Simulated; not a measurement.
A plane-wave DFT run (scalar-relativistic PAW potentials unless the input names others): input and command.

```yaml
crystal:
  lattice:
    - [0.0, 1.44034105, 1.44034105]
    - [1.44034105, 0.0, 1.44034105]
    - [1.44034105, 1.44034105, 0.0]
  atoms:
    - { symbol: Si, position: [0.75, 0.75, 0.75] }
    - { symbol: Si, position: [0.5, 0.5, 0.5] }
basis:
  ecutwfc: 500
kpoints:
  mp_grid: { grid: [8, 8, 8] }
hamiltonian:
  xc: r2scan
scf:
  occupations: { method: gaussian, width: 0.02 }
  max_iter: 50
output:
  forces: true
  eigenvalues: true
  stress: true
```

```bash
dft run input.yaml --threads 8 --pin off --max-ram 20480MiB --backend cpu --events-out ev --progress --plain --runs-dir out
```

Abridged log:
```
Pseudopotentials: kind: paw
Pseudopotential: Si, paw, valence charge 4, recommended cutoff 500 eV (meta_gga)
Functional definition: r2SCAN
Crystal: 2 atoms, lattice volume = 5.976 Å³
Basis set: ecut = 500 eV, 169 PW (Γ), exchange–correlation on 60×60×60 points (64 copies of the dense FFT grid, shifted against one another)
Bands: 8, of which v1, the nominal top of the filled ones, is band 4 counted from 1 (3 counted from 0)
Symmetry: 48 space group operations
Space group: Fd-3m (ITA 227), of the structure as read, at distance tolerance 1.8e-5 Å
k-points: 29 of 512
Initial density: superposition of atomic densities (neutral atoms: chi_scale 0, normalization atom), corrected by the library's trained network
Initial wavefunctions: pseudopotential atomic-orbital guess
Functional: x = r2scan, c = r2scan; τ floored in thin density (d = 2e-4 eV/Å³)
SCF iter   1: F=—  HF=-1185.929595 eV  |F-HF|=—  |Δ(HF+E_count)|=         —  Δρ=1.37e0  dr2=6.35e1  dr2_τ=4.28e0  ethr=1.77e-3  ⟨swp⟩=15.3  Hψ=4168  notcnv=0
SCF iter   2: F=—  HF=-1159.187219 eV  |F-HF|=—  |Δ(HF+E_count)|=    2.67e1  Δρ=2.35e-1  dr2=1.75e0  dr2_τ=2.92e-1  ethr=1.77e-3  ⟨swp⟩=9.7  Hψ=1760  notcnv=0  defer=8
SCF iter   3: F=—  HF=-1158.684499 eV  |F-HF|=—  |Δ(HF+E_count)|=   5.03e-1  Δρ=4.89e-2  dr2=3.04e-2  dr2_τ=1.29e-3  ethr=1.77e-3  ⟨swp⟩=6.6  Hψ=1026  notcnv=0  defer=8
SCF iter   4: F=—  HF=-1158.720975 eV  |F-HF|=—  |Δ(HF+E_count)|=   3.65e-2  Δρ=3.02e-3  dr2=2.90e-4  dr2_τ=1.70e-4  ethr=3.79e-4  ⟨swp⟩=5.7  Hψ=790  notcnv=0  defer=5
SCF iter   5: F=—  HF=-1158.721190 eV  |F-HF|=—  |Δ(HF+E_count)|=   2.14e-4  Δρ=4.28e-4  dr2=1.83e-6  dr2_τ=4.03e-7  ethr=3.62e-6  ⟨swp⟩=4.8  Hψ=692  notcnv=0  defer=4
SCF iter   6: F=—  HF=-1158.721193 eV  |F-HF|=—  |Δ(HF+E_count)|=   3.39e-6  Δρ=5.41e-5  dr2=8.32e-8  dr2_τ=1.17e-8  ethr=1.25e-9  ⟨swp⟩=27.2  Hψ=4129  notcnv=0
SCF iter   7: F=-1158.721193 eV  HF=-1158.721193 eV  |F-HF|=1.59e-10  |Δ(HF+E_count)|=   2.94e-8  Δρ=4.50e-6  dr2=2.09e-10  dr2_τ=1.00e-10  ethr=1.04e-9  ⟨swp⟩=8.6  Hψ=1582  notcnv=0
SCF 1 converged in 7 iterations: F = -1158.721193 eV  dr2 = 2.09e-10
SCF converged after 7 iterations
Free energy (F): -1158.721193 eV
Harris-Foulkes:  -1158.721193 eV  (|F-HF|=1.59e-10)
Internal energy: -1158.720813 eV  (E = F + TS)
E sigma→0 (E₀):  -1158.721003 eV
Entropy (-TS):   -0.000380 eV (-0.190 meV/atom)
Fermi energy:    51.164131 eV
--- Forces (eV/Å), atoms counted from 1 ---
  atom   1  Si     0.00000000     0.00000000     0.00000000
  atom   2  Si     0.00000000     0.00000000     0.00000000
--- Stress (GPa, compression-positive) ---
     4562.277990       0.000000       0.000000
        0.000000    4562.277990       0.000000
        0.000000       0.000000    4562.277990
  P = ⅓ Tr σ = 4562.2780 GPa (45622.780 kbar)
```

Task: The run was meant for a cell not far from equilibrium. Find the fault.

Result: The fault is a lattice far too small (lattice vectors times 0.529). Setting it back cures it. The run converged all the same, with an energy at zero smearing 59.7 eV/atom above the reference's, pressure 4562.28 GPa, largest force 0.000 eV/Å, no gap on the mesh, so convergence alone doesn't show that an input is right. A reference run of the cell with lattice vectors 0.0000 2.7219 2.7219; 2.7219 0.0000 2.7219; 2.7219 2.7219 0.0000 Å and the atoms in their places converged, and the end of its own relaxation has pressure 0.04 GPa, largest force 0.000 eV/Å, gap on the mesh 0.81 eV.

The run took 2.5 s on 8 threads of Intel(R) Xeon(R) Processor @ 2.50GHz (Skylake/Cascade Lake), with other jobs on the host, peak memory 0.28 GiB.